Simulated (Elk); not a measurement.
Crystal: BP.

```
P B
1.0
     0.00000    2.26900    2.26900
     2.26900    0.00000    2.26900
     2.26900    2.26900    0.00000
P B
1 1
Direct
  0.75000 0.75000 0.75000
  0.00000 0.00000 0.00000
```

Base run:

```yaml
Program: Elk 11.2.3 (patched build)
Functional: TB-mBJ
Potentials_or_basis: APW+lo
rgkmax: 8
k_mesh: 10 × 10 × 10
Occupations: fermi-dirac, width 0.05 eV
Spin: no spin polarisation
```

Its results: band gap on the k mesh 1.93 eV, indirect (least direct gap 4.18 eV).

Question: The run is repeated on the same cell with these changes: functional from TB-mBJ to LDA. What comes out?

Answer: Band gap on the k mesh 1.19 eV, indirect (least direct gap 3.38 eV).

Caveats: some core charge leaks from the spheres; this is a model potential without an energy functional, so only levels have meaning (some runs).

Wall time of the runs with 2 atoms in the input: LDA band structure, 18 s; TB-mBJ band structure, 47 s. They ran on 4 threads of Intel Xeon Platinum 8375C (Ice Lake). This isn't a like-for-like benchmark. The hosts were shared with other jobs.
